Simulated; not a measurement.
# NiPt (P1): convergence with wavefunction cutoff

Aim: find how far wavefunction cutoff must go before the results for NiPt settle, at r2SCAN. This setting moves, with any that are tied to it; all else stays.

Program: an electronic-structure code. These are calculated values, not measurements. Logs are shortened: lines on timing, memory, paths and dates and some standing lists are left out, and cuts for length are marked.

## 1. The cell of the first run

The typed cell holds 2 atoms: a = 4.509 Å, b = 4.509 Å, c = 4.509 Å, α = 34.94°, β = 34.94°, γ = 34.94°.

The cell comes from a database or a generator and needn't be the stable form of this composition.

The cell isn't the ideal one: atoms moved at random, drawn with an rms of 0.05 Å.

## 2. With wavefunction cutoff 200 eV

The input, input.yaml:

```yaml
crystal:
  lattice:
    - [1.3535998424, 0.7815012334, 4.2296453483]
    - [-1.3535998424, 0.7815012334, 4.2296453483]
    - [0.0, -1.5630024668, 4.2296453483]
  atoms:
    - { symbol: Pt, position: [0.481807, 0.512407, 0.503153] }
    - { symbol: Ni, position: [0.013954, -0.00815, -0.010882], spin: 1.0 }
hamiltonian:
  xc: r2scan
  pseudopotentials: { kind: paw }
magnetization:
  spin_polarized: true
kpoints:
  mp_grid: { grid: [8, 8, 8] }
scf:
  occupations: { method: gaussian, width: 0.05 }
output:
  forces: true
  stress: true
  eigenvalues: true
basis:
  ecutwfc: "200 eV"
```

Potentials or basis: built-in PAW.

Run with:

```
$ dft run input.yaml --threads 2 --pin off --max-ram 5632MiB --backend cpu --events-out ev --progress --plain --runs-dir out
```

It took 35 s on 2 threads of Intel Xeon Platinum 8259CL at 2.50GHz (Skylake/Cascade Lake), shared host; peak memory 0.5 GiB.

Results:

| Item | Value |
| --- | --- |
| Free energy | -18355.7995 eV |
| Pressure | -13.3 GPa |
| Largest force | 0.268 eV/Å |
| Band gap on the k mesh | none (metal or under the smearing width) |
| Net moment | 1.18 μB per cell |
| Absolute moment | 1.37 μB per cell |
| Site moments | Pt +0.30; Ni +0.95 μB |

## 3. With wavefunction cutoff 250 eV

Changes to input.yaml since step 2:

```diff
@@ -22,2 +22,2 @@
 basis:
-  ecutwfc: "200 eV"
+  ecutwfc: "250 eV"
```

Potentials or basis: built-in PAW.

Run with:

```
$ dft run input.yaml --threads 2 --pin off --max-ram 5632MiB --backend cpu --events-out ev --progress --plain --runs-dir out
```

Wall time 45 s (2 threads of Intel Xeon Platinum 8259CL at 2.50GHz (Skylake/Cascade Lake), shared host); peak memory 0.54 GiB.

What came out:

| Quantity | Value |
| --- | --- |
| Free energy | -18378.3774 eV |
| Pressure | 12.1 GPa |
| Largest force | 0.229 eV/Å |
| Band gap on the k mesh | none (metal or under the smearing width) |
| Net moment | 1.19 μB per cell |
| Absolute moment | 1.42 μB per cell |
| Site moments | Pt +0.28; Ni +1.00 μB |

## 4. With wavefunction cutoff 300 eV

Changes to input.yaml since step 3:

```diff
@@ -22,2 +22,2 @@
 basis:
-  ecutwfc: "250 eV"
+  ecutwfc: "300 eV"
```

Run with:

```
$ dft run input.yaml --threads 2 --pin off --max-ram 5632MiB --backend cpu --events-out ev --progress --plain --runs-dir out
```

Run time: 44 s. Hardware: 2 threads of Intel Xeon Platinum 8259CL at 2.50GHz (Skylake/Cascade Lake), shared host; peak memory 0.57 GiB.

What came out:

```
Free energy            : -18381.8862 eV
Pressure               : 0.0 GPa
Largest force          : 0.247 eV/Å
Band gap on the k mesh : none (metal or under the smearing width)
Net moment             : 1.22 μB per cell
Absolute moment        : 1.45 μB per cell
Site moments           : Pt +0.28; Ni +1.04 μB
```

## 5. With wavefunction cutoff 350 eV

Changes to input.yaml since step 4:

```diff
@@ -22,2 +22,2 @@
 basis:
-  ecutwfc: "300 eV"
+  ecutwfc: "350 eV"
```

Run with:

```
$ dft run input.yaml --threads 2 --pin off --max-ram 5632MiB --backend cpu --events-out ev --progress --plain --runs-dir out
```

It took 55 s on 2 threads of Intel Xeon Platinum 8259CL at 2.50GHz (Skylake/Cascade Lake), shared host; peak memory 0.63 GiB.

Results:

```yaml
Free_energy: -18382.2474 eV
Pressure: -0.1 GPa
Largest_force: 0.232 eV/Å
Band_gap_on_the_k_mesh: none (metal or under the smearing width)
Net_moment: 1.22 μB per cell
Absolute_moment: 1.45 μB per cell
Site_moments: Pt +0.27; Ni +1.04 μB
```

## 6. With wavefunction cutoff 400 eV

Changes to input.yaml since step 5:

```diff
@@ -22,2 +22,2 @@
 basis:
-  ecutwfc: "350 eV"
+  ecutwfc: "400 eV"
```

Potentials or basis: built-in PAW.

Run with:

```
$ dft run input.yaml --threads 2 --pin off --max-ram 5632MiB --backend cpu --events-out ev --progress --plain --runs-dir out
```

It took 64 s on 2 threads of Intel Xeon Platinum 8259CL at 2.50GHz (Skylake/Cascade Lake), shared host; peak memory 0.67 GiB.

Results (log left out):

```
Free energy            : -18382.2685 eV
Pressure               : 0.0 GPa
Largest force          : 0.231 eV/Å
Band gap on the k mesh : none (metal or under the smearing width)
Net moment             : 1.22 μB per cell
Absolute moment        : 1.45 μB per cell
Site moments           : Pt +0.27; Ni +1.04 μB
```

## 7. With wavefunction cutoff 450 eV

Changes to input.yaml since step 6:

```diff
@@ -22,2 +22,2 @@
 basis:
-  ecutwfc: "400 eV"
+  ecutwfc: "450 eV"
```

Run with:

```
$ dft run input.yaml --threads 2 --pin off --max-ram 5632MiB --backend cpu --events-out ev --progress --plain --runs-dir out
```

Wall time 66 s (2 threads of Intel Xeon Platinum 8259CL at 2.50GHz (Skylake/Cascade Lake), shared host); peak memory 0.72 GiB.

Results (log left out):

```
Free energy            : -18382.2742 eV
Pressure               : 0.0 GPa
Largest force          : 0.231 eV/Å
Band gap on the k mesh : none (metal or under the smearing width)
Net moment             : 1.22 μB per cell
Absolute moment        : 1.45 μB per cell
Site moments           : Pt +0.27; Ni +1.04 μB
```

## 8. With wavefunction cutoff 500 eV

Changes to input.yaml since step 7:

```diff
@@ -22,2 +22,2 @@
 basis:
-  ecutwfc: "450 eV"
+  ecutwfc: "500 eV"
```

Run with:

```
$ dft run input.yaml --threads 2 --pin off --max-ram 5632MiB --backend cpu --events-out ev --progress --plain --runs-dir out
```

Wall time 72 s (2 threads of Intel Xeon Platinum 8259CL at 2.50GHz (Skylake/Cascade Lake), shared host); peak memory 0.74 GiB.

The run converged. Its results:

| Property | Result |
| --- | --- |
| Free energy | -18382.2792 eV |
| Pressure | 0.0 GPa |
| Largest force | 0.230 eV/Å |
| Band gap on the k mesh | none (metal or under the smearing width) |
| Net moment | 1.22 μB per cell |
| Absolute moment | 1.45 μB per cell |
| Site moments | Pt +0.27; Ni +1.04 μB |

## 9. With wavefunction cutoff 600 eV

Changes to input.yaml since step 8:

```diff
@@ -22,2 +22,2 @@
 basis:
-  ecutwfc: "500 eV"
+  ecutwfc: "600 eV"
```

Potentials or basis: built-in PAW.

Run with:

```
$ dft run input.yaml --threads 2 --pin off --max-ram 5632MiB --backend cpu --events-out ev --progress --plain --runs-dir out
```

Wall time 91 s (2 threads of Intel Xeon Platinum 8259CL at 2.50GHz (Skylake/Cascade Lake), shared host); peak memory 0.91 GiB.

Results (log left out):

* Free energy: -18382.2826 eV
* Pressure: 0.0 GPa
* Largest force: 0.230 eV/Å
* Band gap on the k mesh: none (metal or under the smearing width)
* Net moment: 1.22 μB per cell
* Absolute moment: 1.45 μB per cell
* Site moments: Pt +0.27; Ni +1.04 μB

## 10. With wavefunction cutoff 800 eV

Changes to input.yaml since step 9:

```diff
@@ -22,2 +22,2 @@
 basis:
-  ecutwfc: "600 eV"
+  ecutwfc: "800 eV"
```

Potentials or basis: built-in PAW.

Run with:

```
$ dft run input.yaml --threads 2 --pin off --max-ram 5632MiB --backend cpu --events-out ev --progress --plain --runs-dir out
```

What it wrote:

```text
Warning: RAYON_NUM_THREADS=2 ignored (pool sized by the plan → 2); use --threads N
basis.fft_grid_basis auto: the FFT boxes are laid along the combinations [[1, 0, -1], [0, 1, -1], [0, 0, 1]] of the cell's own vectors, 2.707, 2.707 and 4.509 Å long. The dense box has 25×25×45 points. Along the cell's own vectors, as sized, it would have 45×45×45, 3.24 times as many. basis.fft_grid_basis: typed keeps the cell's own vectors: state it where this run's energies or levels are differenced outside the engine with another run's, or held beside a run that keeps those vectors.
Engine: dft, x86_64-unknown-linux-gnu
Pseudopotentials: kind: paw
Pseudopotential: Pt, paw, valence charge 18, recommended cutoff 500 eV (meta_gga), Pt.paw
Pseudopotential: Ni, paw, valence charge 18, recommended cutoff 500 eV (meta_gga), Ni.paw
Functional definition: r2SCAN
  parameter k0 = 0.174
  parameter k1 = 0.065
  parameter a1 = 4.9479
  exchange = r2scan_x(k0 = k0, k1 = k1, a1 = a1)
  correlation = r2scan_c
Crystal: 2 atoms, lattice volume = 26.846 Å³
Basis set: ecut = 800 eV, 1399 PW (Γ), FFT grids on a1−a3, a2−a3, a3, exchange–correlation on 100×100×180 points (64 copies of the dense FFT grid, shifted against one another)
Bands: 23, of which v1, the nominal top of the filled ones, is band 18 counted from 1 (17 counted from 0)
Symmetry: 1 space group operations
Space group: P1 (ITA 1), of the structure as read, at distance tolerance 3.0e-5 Å
Magnetic group: BNS 1.1 (UNI 1), of the structure as read, at distance tolerance 3.0e-5 Å
k-points: 260 of 512 (time reversal used)
Non-local potential: Pt, projectors of the file, l = 0: 3, l = 1: 2, l = 2: 2, l = 3: 1
Non-local potential: Ni, projectors of the file, l = 0: 3, l = 1: 2, l = 2: 3, l = 3: 1
PAW form: soft (Blöchl's): semilocal exchange-correlation on the pseudo side does not see the compensation charge
PAW frozen core: Pt, regenerated for the run's functional (the file was generated under x = pbe(κ = 0.804, μ = 0.2195149727645171), c = pbe(β = 0.06672455060314922))
PAW frozen core: Ni, regenerated for the run's functional (the file was generated under x = pbe(κ = 0.804, μ = 0.2195149727645171), c = pbe(β = 0.06672455060314922))
PAW one-centre angular grid: Pt, 590 points (default); XC on 160 Gauss nodes
PAW one-centre angular grid: Ni, 590 points (default); XC on 160 Gauss nodes
Initial density: superposition of atomic densities (chi_scale 0.1, normalization cell)
Starting moments: Σ|m| = 1 μB on 1 of 2 sites
Initial wavefunctions: pseudopotential atomic-orbital guess
Functional: x = r2scan, c = r2scan; τ floored in thin density (d = 2e-4 eV/Å³)
SCF iter   1: F=—  HF=-18380.942196 eV  |F-HF|=—  |Δ(HF+E_count)|=         —  Δρ=6.69e-2 (↑5.41e-2 ↓6.69e-2)  dr2=5.76e0  dr2_τ=5.12e-2  dr2_m=2.69e-2  M=0.905 μB ∫|m|=0.997 μB  β_m=1.00  ethr=3.10e-3  ⟨swp⟩=5.3  Hψ=47227  notcnv=0
Mixer restart at iter 1: flushing history
preconditioner: auto → Kerker (q_TF=auto, 2.865 Å⁻¹)  [metal: Δε(μ)=0.006 eV  Ē_g=10.213 eV  σ=0.050 eV  W_gap=0.07  n_scr=14 (ndim 8)  ℏωp=32.1 eV  f_vac=0.000  D(μ)=3.97/eV (n_scr^D=60)]
spin=Collinear: Kerker preconditioning applied to the charge; magnetization (m = ρ↑ − ρ↓) channel mixes plain (no charge-response kernel on spin).
[... 11 lines left out ...]
SCF iter  12: F=—  HF=-18382.284873 eV  |F-HF|=—  |Δ(HF+E_count)|=   6.18e-4  Δρ=5.57e-4 (↑4.81e-4 ↓5.57e-4)  dr2=6.38e-5  dr2_τ=1.22e-6  dr2_m=1.17e-5  M=1.216 μB ∫|m|=1.451 μB  β_m=1.00  ethr=4.31e-7  ⟨swp⟩=2.0  Hψ=21923  notcnv=0  defer=406  κ⁻¹=4.9e-4(r=7)
SCF iter  13: F=—  HF=-18382.285017 eV  |F-HF|=—  |Δ(HF+E_count)|=   1.44e-4  Δρ=1.83e-4 (↑1.22e-4 ↓1.83e-4)  dr2=1.01e-5  dr2_τ=2.43e-7  dr2_m=2.31e-6  M=1.215 μB ∫|m|=1.450 μB  β_m=1.00  ethr=1.77e-7  ⟨swp⟩=2.0  Hψ=21954  notcnv=0  defer=408  κ⁻¹=4.3e-5(r=8)
SCF iter  14: F=—  HF=-18382.285037 eV  |F-HF|=—  |Δ(HF+E_count)|=   1.97e-5  Δρ=9.52e-5 (↑7.75e-5 ↓9.52e-5)  dr2=2.79e-6  dr2_τ=5.23e-8  dr2_m=2.24e-7  M=1.215 μB ∫|m|=1.451 μB  β_m=1.00  ethr=2.81e-8  ⟨swp⟩=2.0  Hψ=21514  notcnv=0  defer=408  κ⁻¹=2.1e-5(r=8)
SCF iter  15: F=—  HF=-18382.285043 eV  |F-HF|=—  |Δ(HF+E_count)|=   6.63e-6  Δρ=5.42e-5 (↑4.50e-5 ↓5.42e-5)  dr2=8.13e-7  dr2_τ=2.08e-8  dr2_m=3.69e-8  M=1.216 μB ∫|m|=1.452 μB  β_m=1.00  ethr=7.74e-9  ⟨swp⟩=2.0  Hψ=21458  notcnv=0  defer=408  κ⁻¹=7.0e-5(r=8)
SCF iter  16: F=—  HF=-18382.285045 eV  |F-HF|=—  |Δ(HF+E_count)|=   1.35e-6  Δρ=3.07e-5 (↑2.95e-5 ↓3.07e-5)  dr2=3.55e-7  dr2_τ=8.74e-9  dr2_m=8.36e-9  M=1.216 μB ∫|m|=1.452 μB  β_m=1.00  ethr=2.26e-9  ⟨swp⟩=2.0  Hψ=19237  notcnv=0  defer=408  κ⁻¹=2.1e-5(r=8)
SCF iter  17: F=—  HF=-18382.285045 eV  |F-HF|=—  |Δ(HF+E_count)|=   3.95e-7  Δρ=1.47e-5 (↑1.25e-5 ↓1.47e-5)  dr2=8.23e-8  dr2_τ=1.68e-9  dr2_m=5.40e-9  M=1.216 μB ∫|m|=1.452 μB  β_m=1.00  ethr=9.85e-10  ⟨swp⟩=2.0  Hψ=21320  notcnv=0  defer=408  κ⁻¹=1.7e-5(r=8)
SCF iter  18: F=—  HF=-18382.285045 eV  |F-HF|=—  |Δ(HF+E_count)|=   1.40e-8  Δρ=1.53e-5 (↑6.38e-6 ↓1.53e-5)  dr2=5.98e-8  dr2_τ=3.77e-10  dr2_m=9.06e-9  M=1.216 μB ∫|m|=1.452 μB  β_m=1.00  ethr=2.29e-10  ⟨swp⟩=2.0  Hψ=19163  notcnv=0  defer=408  κ⁻¹=4.6e-5(r=8)
SCF iter  19: F=—  HF=-18382.285045 eV  |F-HF|=—  |Δ(HF+E_count)|=   7.23e-8  Δρ=1.00e-5 (↑5.31e-6 ↓1.00e-5)  dr2=2.96e-8  dr2_τ=2.38e-10  dr2_m=3.32e-9  M=1.216 μB ∫|m|=1.452 μB  β_m=1.00  ethr=1.66e-10  ⟨swp⟩=2.0  Hψ=15015  notcnv=0  defer=408  κ⁻¹=5.8e-6(r=8)
SCF iter  20: F=-18382.285045 eV  HF=-18382.285045 eV  |F-HF|=9.24e-10  |Δ(HF+E_count)|=   5.65e-8  Δρ=6.68e-6 (↑3.72e-6 ↓6.68e-6)  dr2=1.96e-8  dr2_τ=1.37e-10  dr2_m=1.30e-9  M=1.216 μB ∫|m|=1.452 μB  ethr=8.21e-11  ⟨swp⟩=5.4  Hψ=46502  notcnv=0
SCF 1 converged in 20 iterations: F = -18382.285045 eV  dr2 = 1.96e-8
this state was not tested for a lower state beside it, because the mixer in use, unlike msr1, does not test its closes by its own steps (another_mixer; see scf.mixing.algorithm and scf.lower_state_search)
SCF converged after 20 iterations
Magnetization: 1.2156 μB (18.6078 up, 17.3922 down)
Absolute magnetization: 1.4529 μB (∫|ρ↑−ρ↓|, with the PAW one-centre terms)
Spin contamination: 0.0658 ħ² per cell (⟨S²⟩ above its minimum at these occupations)
Per-site moments (μB) at R_I (Å): [(0.2705053951921512, 1.062641286280666), (1.0443936572142023, 1.062641286280666)]
Free energy (F): -18382.285045 eV
Harris-Foulkes:  -18382.285045 eV  (|F-HF|=9.24e-10)
Internal energy: -18382.282861 eV  (E = F + TS)
E sigma→0 (E₀):  -18382.283953 eV
Entropy (-TS):   -0.002184 eV (-1.092 meV/atom)
Fermi energy:    20.260658 eV
--- Per-component energies (eV) ---
  E_band       = -470.914506
  E_kinetic    = 918.584139
  E_local      = -5096.622618  (includes V_loc(G=0)·N_el)
  E_nonlocal   = 845.921825
  E_hartree    = 2074.161773
  E_xc         = -328.587005
  E_vxc        = -453.810552  (∫ρ·V_xc dr)
  E_paw        = -11127.061167  (= ΣΔE_a)
  E_vpaw       = -863.366014  (= ΣTr[D̂ρ^β])
  E_aug_tail   = 0.000102  (compensation charges beyond the density's cutoff)
  E_vtau       = 30.062578  (kinetic-family band-sum trace: ∫τ·v_τ [+ j·A + Jᵃ·Aᵃ] dr)
  E_ewald      = -5668.148348
  E_core_change = -0.531563  (= ΣΔE_core)
  E_smearing   = -0.002184  (= −TS)
  E_closure    = 0.000000  (closes the sum)
  Σ components = -18382.285045   (vs F -18382.285045, Δ=0.00e0)
--- Forces (eV/Å), atoms counted from 1 ---
  atom   1  Pt     0.19439153     0.08470992    -0.08928484
  atom   2  Ni    -0.19439069    -0.08470957     0.08928027
  max |Σ_I F_I| component: 4.57e-6 eV/Å
--- Stress (GPa, compression-positive) ---
        0.551113       0.086834      -0.273322
        0.086848       0.445065      -0.204174
       -0.273700      -0.204593      -0.893285
  P = ⅓ Tr σ = 0.0343 GPa (0.343 kbar)
--- Band table (eV; the first three rows and the last of 520) ---
  k-point 0 ↑: bands = ["-87.6460", "-80.4264", "-46.5602", "-46.5145", "-46.5119", "-34.0688", "-33.8267", "-33.8259", "10.2575", "13.6091", "16.1875", "16.1920", "16.9105", "16.9136", "17.4811", "18.3805", "18.3861", "19.5341", "19.5421", "20.3609", "26.7266", "36.4146", "39.4833"]
  k-point 1 ↑: bands = ["-87.6450", "-80.4212", "-46.5589", "-46.5233", "-46.5146", "-34.0596", "-33.9019", "-33.8443", "10.8560", "13.9980", "15.9156", "16.5394", "16.6696", "17.0813", "17.5772", "17.8754", "18.3135", "18.4638", "19.3730", "22.3527", "26.9114", "36.4986", "37.8700"]
  k-point 2 ↑: bands = ["-87.6427", "-80.4085", "-46.5561", "-46.5451", "-46.5202", "-34.0812", "-34.0372", "-33.8882", "12.3569", "14.6186", "15.8020", "15.8853", "16.8966", "17.0262", "17.5837", "17.8312", "18.3430", "18.8375", "18.9880", "24.3277", "27.9889", "31.9669", "36.6807"]
  k-point 259 ↓: bands = ["-85.8254", "-80.2190", "-44.8136", "-44.7363", "-44.7360", "-33.7723", "-33.5808", "-33.5804", "11.5101", "13.7237", "16.1795", "16.7258", "16.7378", "17.9847", "18.5661", "18.5819", "19.0790", "19.0881", "20.2196", "20.2376", "33.6735", "36.9321", "37.2696"]
```

Run time: 2.1 min. Hardware: 2 threads of Intel Xeon Platinum 8259CL at 2.50GHz (Skylake/Cascade Lake), shared host; peak memory 1.1 GiB.

What came out:

```yaml
Free_energy: -18382.2850 eV
Pressure: 0.0 GPa
Largest_force: 0.230 eV/Å
Band_gap_on_the_k_mesh: none (metal or under the smearing width)
Net_moment: 1.22 μB per cell
Absolute_moment: 1.45 μB per cell
Site_moments: Pt +0.27; Ni +1.04 μB
```

## 11. Summary

| wavefunction cutoff | energy less the tightest run, at zero smearing (meV/atom) | pressure (GPa) | largest force (eV/Å) | absolute moment (μB) | SCF cycles | CPU time (s) | peak memory (GiB) |
| --- | --- | --- | --- | --- | --- | --- | --- |
| 200 eV | 13243.10 | -13.32 | 0.268 | 1.37 | 19 | 67 | 0.5 |
| 250 eV | 1954.01 | 12.10 | 0.229 | 1.42 | 21 | 86 | 0.54 |
| 300 eV | 199.42 | -0.04 | 0.247 | 1.45 | 19 | 84 | 0.57 |
| 350 eV | 18.83 | -0.06 | 0.232 | 1.45 | 19 | 110 | 0.63 |
| 400 eV | 8.27 | 0.01 | 0.231 | 1.45 | 20 | 120 | 0.67 |
| 450 eV | 5.42 | 0.01 | 0.231 | 1.45 | 20 | 130 | 0.72 |
| 500 eV | 2.93 | 0.03 | 0.230 | 1.45 | 20 | 140 | 0.74 |
| 600 eV | 1.20 | 0.05 | 0.230 | 1.45 | 20 | 180 | 0.91 |
| 800 eV | 0.00 | 0.03 | 0.230 | 1.45 | 20 | 240 | 1.1 |

Against the tightest run, the pressure stays within 0.1 GPa from 300 eV on; the largest force stays within 0.005 eV/Å from 350 eV on; the absolute moment stays within 0.02 μB from 300 eV on. Not settled before the last step: the energy (to 1 meV/atom). The tightest run that finished is the yardstick and may itself not be fully converged.

Caveats: the magnetic or orbital state may not be the lowest; the PAW data sets come from PBE, with cores solved anew for the run's functional, which leaves a small shift of forces and pressure.
